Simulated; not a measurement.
# TiRh (Pm-3m): further runs, part 2 of 2

## 4. Relaxation of cell and atoms, PBEsol, target pressure 5 GPa, at which the enthalpy is minimised

File input.yaml:

```yaml
crystal:
  lattice:
    - [3.115202, 0.0, 0.0]
    - [0.0, 3.115202, 0.0]
    - [0.0, 0.0, 3.115202]
  atoms:
    - { symbol: Rh, position: [0.0, 0.0, 0.0] }
    - { symbol: Ti, position: [0.5, 0.5, 0.5] }
hamiltonian:
  xc: pbesol
  pseudopotentials: { kind: paw }
kpoints:
  mp_grid: { grid: [9, 9, 9] }
scf:
  occupations: { method: fermi_dirac, width: 0.05 }
output:
  forces: true
  stress: true
  eigenvalues: true
relax:
  f_tol: 0.01
  max_steps: 40
  cell: { stress_tol: 0.05, p_target: 5.0 }
```

Potentials or basis: built-in PAW.

Command:

```sh
$ dft run input.yaml --threads 2 --pin off --max-ram 5632MiB --backend cpu --events-out ev --progress --plain --runs-dir out
```

The program printed:

```text
Warning: RAYON_NUM_THREADS=2 ignored (pool sized by the plan → 2); use --threads N
Engine: dft, x86_64-unknown-linux-gnu
Pseudopotentials: kind: paw
Pseudopotential: Rh, paw, valence charge 17, recommended cutoff 420 eV (normal), Rh.paw
Pseudopotential: Ti, paw, valence charge 12, recommended cutoff 420 eV (normal), Ti.paw
Functional definition: PBEsol
  exchange = pbesol_x
  correlation = pbesol_c
Crystal: 2 atoms, lattice volume = 30.231 Å³
Basis set: ecut = 420 eV, 619 PW (Γ), exchange–correlation on 48×48×48 points (8 copies of the dense FFT grid, shifted against one another)
Bands: 19, of which v1, the nominal top of the filled ones, is band 15 counted from 1 (14 counted from 0)
Symmetry: 48 space group operations
Space group: Pm-3m (ITA 221), of the structure as read, at distance tolerance 3.1e-5 Å
k-points: 35 of 729
Non-local potential: Rh, projectors of the file, l = 0: 3, l = 1: 2, l = 2: 2, l = 3: 1
Non-local potential: Ti, projectors of the file, l = 0: 3, l = 1: 2, l = 2: 3, l = 3: 1
PAW form: soft (Blöchl's): semilocal exchange-correlation on the pseudo side does not see the compensation charge
PAW frozen core: Rh, regenerated for the run's functional, and the local potential with it (the file was generated under x = pbe(κ = 0.804, μ = 0.2195149727645171), c = pbe(β = 0.06672455060314922))
PAW frozen core: Ti, regenerated for the run's functional, and the local potential with it (the file was generated under x = pbe(κ = 0.804, μ = 0.2195149727645171), c = pbe(β = 0.06672455060314922))
PAW one-centre angular grid: Rh, 590 points (default); XC on 64 Gauss nodes
PAW one-centre angular grid: Ti, 590 points (default); XC on 64 Gauss nodes
Initial density: superposition of atomic densities (neutral atoms: chi_scale 0, normalization atom), corrected by the library's trained network
Initial wavefunctions: pseudopotential atomic-orbital guess
Functional: x = pbesol(κ = 0.804, μ = 0.12345679012345678), c = pbesol(β = 0.046)
SCF iter   1: F=—  HF=-8814.072676 eV  |F-HF|=—  |Δ(HF+E_count)|=         —  Δρ=1.07e-2  dr2=4.19e-2  ethr=1.77e-3  ⟨swp⟩=4.1  Hψ=2607  notcnv=0
preconditioner: auto → none  [metal: Δε(μ)=0.006 eV  Ē_g=4.563 eV  σ=0.050 eV  W_gap=0.03  n_scr=6 (ndim 8)  ℏωp=24.4 eV  f_vac=0.000  D(μ)=3.83/eV (n_scr^D=56)  sad-step TF]
SCF iter   2: F=—  HF=-8814.067770 eV  |F-HF|=—  |Δ(HF+E_count)|=   4.91e-3  Δρ=5.73e-3  dr2=1.43e-2  ethr=1.44e-4  ⟨swp⟩=2.0  Hψ=1073  notcnv=0
SCF iter   3: F=—  HF=-8814.065813 eV  |F-HF|=—  |Δ(HF+E_count)|=   1.96e-3  Δρ=1.07e-3  dr2=5.48e-4  ethr=4.94e-5  ⟨swp⟩=2.6  Hψ=925  notcnv=0
SCF iter   4: F=—  HF=-8814.065777 eV  |F-HF|=—  |Δ(HF+E_count)|=   3.59e-5  Δρ=1.02e-4  dr2=2.50e-6  ethr=1.89e-6  ⟨swp⟩=1.2  Hψ=677  notcnv=0
SCF iter   5: F=—  HF=-8814.065781 eV  |F-HF|=—  |Δ(HF+E_count)|=   4.36e-6  Δρ=7.86e-6  dr2=1.91e-8  ethr=8.62e-9  ⟨swp⟩=2.1  Hψ=930  notcnv=0
SCF iter   6: F=-8814.065781 eV  HF=-8814.065781 eV  |F-HF|=7.28e-12  |Δ(HF+E_count)|=   1.77e-9  Δρ=8.44e-7  dr2=4.71e-11  ethr=6.59e-11  ⟨swp⟩=1.7  Hψ=2020  notcnv=0
SCF 1 converged in 6 iterations: F = -8814.065781 eV  dr2 = 4.71e-11
relax step   1: F+E_penalty+E_count = -8814.06578116 eV  Δ(F+E_penalty+E_count) = +0.000e0 eV  max|allowed force component| = 1.157e-29 eV/Å  Δτ_max = 0.0000 Å  P = -7.980 GPa  Ω = 30.231 Å³  (6 SCF iters, dr2 threshold 1.00e-7 eV, accepted)
Crystal: 2 atoms, lattice volume = 26.444 Å³
Basis set: ecut = 420 eV, 485 PW (Γ), exchange–correlation on 48×48×48 points (8 copies of the dense FFT grid, shifted against one another)
[... 49 lines left out ...]
SCF iter   6: F=-8814.088655 eV  HF=-8814.088655 eV  |F-HF|=0.00e0  |Δ(HF+E_count)|=  1.82e-12  Δρ=6.20e-8  dr2=8.62e-13  ethr=1.00e-12  ⟨swp⟩=1.0  Hψ=1470  notcnv=0
SCF 5 converged in 6 iterations: F = -8814.088655 eV  dr2 = 8.62e-13
relax step   5: F+E_penalty+E_count = -8814.08865485 eV  Δ(F+E_penalty+E_count) = -7.098e-4 eV  max|allowed force component| = 6.475e-30 eV/Å  Δτ_max = 0.0000 Å  P = +5.002 GPa  Ω = 28.322 Å³  energy of the carried Pulay correction = +5.740e-4 eV  (6 SCF iters, dr2 threshold 8.47e-8 eV, accepted)
Initial wavefunctions: pseudopotential atomic-orbital guess (no wavefunctions were taken with the density)
iter 1 solved again at ethr=3.32e-9 eV; its pass at ethr=3.10e-3 eV (dr2=9.63e-7 eV) is discarded
SCF iter   1: F=—  HF=-8814.088010 eV  |F-HF|=—  |Δ(HF+E_count)|=         —  Δρ=1.26e-4  dr2=6.78e-7  ethr=3.32e-9  ⟨swp⟩=3.8  Hψ=4847  notcnv=0
preconditioner: auto → none  [metal: Δε(μ)=0.043 eV  Ē_g=4.952 eV  σ=0.050 eV  W_gap=0.20  n_scr=6 (ndim 8)  ℏωp=25.2 eV  f_vac=0.000  D(μ)=3.77/eV (n_scr^D=56)]
SCF iter   2: F=—  HF=-8814.088018 eV  |F-HF|=—  |Δ(HF+E_count)|=   7.90e-6  Δρ=5.81e-5  dr2=1.30e-7  ethr=2.34e-9  ⟨swp⟩=2.1  Hψ=1127  notcnv=0
SCF iter   3: F=—  HF=-8814.088018 eV  |F-HF|=—  |Δ(HF+E_count)|=   9.09e-8  Δρ=1.37e-5  dr2=9.96e-9  ethr=4.47e-10  ⟨swp⟩=2.4  Hψ=975  notcnv=0
SCF iter   4: F=—  HF=-8814.088018 eV  |F-HF|=—  |Δ(HF+E_count)|=   6.60e-9  Δρ=2.27e-6  dr2=2.69e-10  ethr=3.44e-11  ⟨swp⟩=2.0  Hψ=1174  notcnv=0
iter 5 did not close the SCF: its close was put off for the readings that it lacked (scf_convergence_deferred on its scf_iter line)
SCF iter   5: F=-8814.088018 eV  HF=-8814.088018 eV  |F-HF|=1.09e-11  |Δ(HF+E_count)|=  2.91e-10  Δρ=2.62e-7  dr2=1.34e-11  ethr=1.00e-12  ⟨swp⟩=1.4  Hψ=856  notcnv=0
SCF iter   6: F=-8814.088018 eV  HF=-8814.088018 eV  |F-HF|=0.00e0  |Δ(HF+E_count)|=    0.00e0  Δρ=2.63e-8  dr2=9.96e-14  ethr=1.00e-12  ⟨swp⟩=4.0  Hψ=2673  notcnv=0
SCF 6 converged in 6 iterations: F = -8814.088018 eV  dr2 = 9.96e-14
relax step   6: F+E_penalty+E_count = -8814.08801834 eV  Δ(F+E_penalty+E_count) = +6.365e-4 eV  max|allowed force component| = 6.870e-30 eV/Å  Δτ_max = 0.0000 Å  P = +5.017 GPa  Ω = 28.322 Å³  stress off target by 1.72e-2 GPa  SCF on the basis re-selected at this cell (its energy is not comparable with the rows above)  (6 SCF iters)
basis re-selected at this cell: Δ(F+E_penalty+E_count) = +6.365e-4 eV, ΔP = +0.015 GPa vs the last step (what re-selecting the basis moved, of the pressure what is left beyond the Pulay correction that the steps carried, after the strain that the cell walked since its last selection, with what the two solves' SCF thresholds leave and, on support functions, any second-order correction that the steps lacked; it is no measure of the basis error at this ecutwfc). This SCF's stress stands 1.72e-2 GPa from its target on what of the cell is left free (relax.cell.stress_tol is 5.00e-2 GPa) and its largest allowed force component is 6.87e-30 eV/Å (relax.f_tol is 1.00e-2 eV/Å): within both
SCF converged after 6 iterations
Free energy (F): -8814.088018 eV
Harris-Foulkes:  -8814.088018 eV  (|F-HF|=0.00e0)
Internal energy: -8814.059068 eV  (E = F + TS)
E sigma→0 (E₀):  -8814.073543 eV
Entropy (-TS):   -0.028951 eV (-14.475 meV/atom)
Fermi energy:    19.733810 eV
--- Per-component energies (eV) ---
  E_band       = -228.695514
  E_kinetic    = 849.363000
  E_local      = -2378.458241  (includes V_loc(G=0)·N_el)
  E_nonlocal   = 365.079016
  E_hartree    = 889.798939
  E_xc         = -319.284265
  E_vxc        = -402.098014  (∫ρ·V_xc dr)
  E_paw        = -4546.313074  (= ΣΔE_a)
  E_vpaw       = -442.180104  (= ΣTr[D̂ρ^β])
  E_aug_tail   = 0.000958  (compensation charges beyond the density's cutoff)
  E_ewald      = -3674.660986
  E_core_change = 0.415584  (= ΣΔE_core)
  E_smearing   = -0.028951  (= −TS)
  E_closure    = -0.000000  (closes the sum)
  Σ components = -8814.088018   (vs F -8814.088018, Δ=0.00e0)
--- Forces (eV/Å), atoms counted from 1 ---
  atom   1  Rh     0.00000000     0.00000000     0.00000000
  atom   2  Ti    -0.00000000    -0.00000000     0.00000000
  max |Σ_I F_I| component: 1.36e-29 eV/Å
--- Stress (GPa, compression-positive) ---
        5.017160       0.000000       0.000000
        0.000000       5.017160      -0.000000
        0.000000      -0.000000       5.017160
  P = ⅓ Tr σ = 5.0172 GPa (50.172 kbar)
--- Band table (eV; the first three rows and the last of 35) ---
  k-point 0: bands = ["-59.2887", "-37.5321", "-27.1806", "-27.1806", "-27.1806", "-13.7724", "-13.7724", "-13.7724", "11.8639", "14.0507", "14.0507", "17.1606", "17.1606", "17.1606", "20.5259", "20.5259", "22.3666", "22.3666", "22.3666"]
  k-point 1: bands = ["-59.2878", "-37.5299", "-27.1921", "-27.1791", "-27.1791", "-13.8041", "-13.7719", "-13.7719", "12.1184", "14.1637", "14.2277", "17.1184", "17.1184", "17.2291", "20.3188", "20.5998", "21.9688", "21.9688", "22.2552"]
  k-point 2: bands = ["-59.2855", "-37.5244", "-27.2210", "-27.1754", "-27.1754", "-13.8839", "-13.7707", "-13.7707", "12.8277", "14.4843", "14.7033", "17.0190", "17.0190", "17.4160", "19.7647", "20.7618", "21.1646", "21.1646", "21.9607"]
  k-point 34: bands = ["-59.2670", "-37.4623", "-27.2650", "-27.2643", "-27.2643", "-13.9789", "-13.9789", "-13.9762", "15.2885", "15.4107", "15.4107", "17.5248", "17.5248", "17.6395", "19.1041", "19.1041", "22.2169", "22.2169", "27.3961"]
--- Relaxed structure (5 steps of the walk, 4 accepted, 1 SCFs on fresh bases) ---
  F+E_penalty+E_count = -8814.08801834 eV   max|allowed force component| = 6.870e-30 eV/Å   (the final SCF, on the basis selected at the relaxed cell)
  cell:  # Å, volume = 28.3220 Å³
    - [3.0481859414481325, 2.5679065925163143e-34, 3.1898214703913594e-34]
    - [2.5679065925163143e-34, 3.0481859414481325, 0.0]
    - [6.219148778750448e-35, 1.6049416203226965e-35, 3.0481859414481325]
  atoms:
    - { symbol: Rh, position: [1.376420319531095e-47, 2.3428430970742047e-48, 5.857107742685512e-49] }
    - { symbol: Ti, position: [0.5, 0.5, 0.5] }
```

Run time: 2.5 s. Hardware: 2 threads of Intel Xeon 6975P-C (Granite Rapids), shared host; peak memory 0.35 GiB.

Results:

```
Free energy                                            : -8814.0880 eV
Relaxed volume                                         : 14.16 Å³/atom
Relaxed cell                                           : a = 3.048 Å, b = 3.048 Å, c = 3.048 Å, α = 90.00°, β = 90.00°, γ = 90.00°
Space group after relaxing (to 0.05 Å)                 : Pm-3m (No. 221)
Energy change on relaxing (the enthalpy is what falls) : -11.1 meV/atom
Ionic steps                                            : 5
Pressure after relaxing                                : 5.0 GPa
Band gap on the k mesh                                 : none (metal or under the smearing width)
```

Step by step:
```csv
step,energy change (eV),largest force (eV/Å),volume (Å³)
1,0.0000,0.0000,30.23
2,-0.0281,0.0000,28.52
3,-0.0222,0.0000,28.30
4,-0.0229,0.0000,28.32
5,-0.0222,0.0000,28.32
```

Final structure:
```xyz
2
Lattice="3.0482 0.0000 0.0000 0.0000 3.0482 0.0000 0.0000 0.0000 3.0482" Properties=species:S:1:pos:R:3 pbc="T T T"
Rh    0.0000    0.0000    0.0000
Ti    1.5241    1.5241    1.5241
```

Caveat: the plane-wave basis is chosen anew once the cell has moved, so the energies of steps on either side of that aren't comparable; the PAW data sets come from PBE, with cores solved anew for the run's functional, which leaves a small shift of forces and pressure.

## 5. Overview

| cell | target pressure (GPa) | gap on the mesh (eV) | pressure (GPa) |
| --- | --- | --- | --- |
| relaxed | 0 | none | 0.0 |
| relaxed to 2 GPa | 2 | none | 2.0 |
| relaxed to 5 GPa | 5 | none | 5.0 |

Alike in all rows: task relaxation of cell and atoms; level PBEsol; potentials or basis built-in PAW; no spin polarisation; k mesh 9 × 9 × 9; cutoff (eV) 420; smearing fermi-dirac 0.05 eV.

Caveats: the plane-wave basis is chosen anew once the cell has moved, so the energies of steps on either side of that aren't comparable; the PAW data sets come from PBE, with cores solved anew for the run's functional, which leaves a small shift of forces and pressure.

Total energies depend on the potentials used, so only differences within one code and one set of settings carry meaning.
